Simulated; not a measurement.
Sc2ZnS4 (Fd-3m) from a database structure, relaxed with r2SCAN: space group Fd-3m (No. 227), cubic; conventional cell a = 10.492 Å, 20.62 Å³ an atom. Around Sc lie 6 S at 2.58 Å; around Zn lie 4 S at 2.35 Å; around S lie 1 Zn at 2.35 Å and 3 Sc at 2.58 Å. The primitive cell holds 14 atoms in 288.71 Å³. (Simulation; spin polarisation is off.)

Computed values: HSE06 (4×4×4) gives a least gap of 1.57 eV, direct. r2SCAN's ε∞ is 6.80.

What is the density?
The cell holds 4 Sc, 2 Zn, 8 S: M = 4×44.956 + 2×65.380 + 8×32.060 = 567.06 u in V = 288.71 Å³. ρ = 1.66054 × M/V = 1.66054 × 567.06/288.71 = 3.261 g/cm³, for the static r2SCAN lattice.

At what wavelength does absorption set in by HSE06, excitons left aside?
λ = 1239.84 eV nm/E: 790 nm for the least gap.

What refractive index and reflectivity at normal incidence follow, below the gap and above the phonons?
n = √6.80 = 2.608; R = ((n − 1)/(n + 1))² = (1.608/3.608)² = 19.9 % a face.

For a response run the program warns that the ground state's bands aren't all converged, so ε∞ carries an extra error.

Time and hardware: 5 timed runs behind this (inputs of 14 atoms) needed 19 s to 3.4 min of wall time each (median 31 s), on one NVIDIA H100 GPU, with 2 threads of AMD EPYC 7R13 (Zen 3). For example: r2SCAN relaxation, 31 s; HSE06 single point, 3.4 min. Each time covers all that its run computed. The hosts were shared, and the program was a development build.
